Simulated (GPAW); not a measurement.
The system is Cu2O (Cuprite).

```
Cu O
1.0
     4.26000    0.00000    0.00000
     0.00000    4.26000    0.00000
     0.00000    0.00000    4.26000
Cu O
4 2
Direct
  0.75000 0.25000 0.75000
  0.75000 0.75000 0.25000
  0.25000 0.75000 0.75000
  0.25000 0.25000 0.25000
  0.50000 0.50000 0.50000
  0.00000 0.00000 0.00000
```

| Quantity | Value |
| --- | --- |
| Program | GPAW 26.7.0 |
| Task | relaxation of cell and atoms |
| Functional | RPBE |
| Potentials or basis | the program's PAW data sets (release 1.2.1) made for this functional |
| Cutoff | 800 eV |
| Basis | pw |
| k mesh | 6 × 6 × 6 |
| Occupations | fermi-dirac, width 0.05 eV |
| Spin | no spin polarisation |

At the start: pressure 10.2 GPa; volume 12.88 Å³/atom.

Task: Where does the relaxation end?

Result: Over 4 steps the energy falls by 37.6 meV/atom and the volume is 14.01 Å³/atom (+8.7 %); space group Pn-3m (No. 224, to 0.05 Å).

The path:
```tsv
step	energy change (eV)	largest force (eV/Å)	pressure (GPa)	volume (Å³)
1	0.0000	0.0000	10.15	77.31
2	-0.0291	0.0000	9.32	77.76
3	-0.2213	0.0000	0.85	83.43
4	-0.2256	0.0000	0.09	84.06
```

Final structure:
```
CELL_PARAMETERS angstrom
4.38063 0.00000 0.00000
0.00000 4.38063 0.00000
0.00000 0.00000 4.38063
ATOMIC_POSITIONS crystal
Cu 0.75000 0.25000 0.75000
Cu 0.75000 0.75000 0.25000
Cu 0.25000 0.75000 0.75000
Cu 0.25000 0.25000 0.25000
O 0.50000 0.50000 0.50000
O 0.00000 0.00000 0.00000
```

Caveat: with these Cu and Au data sets, volumes or pressures lay over 1.5 % or 2 GPa off other programs in two to four cells of ten; the real-space grid changes only in steps as the cell moves.

The RPBE cell relaxation behind this (6 atoms in its input) needed 6.1 min of wall time on one thread of Arm Neoverse V1. The host was shared, so the time is rough.
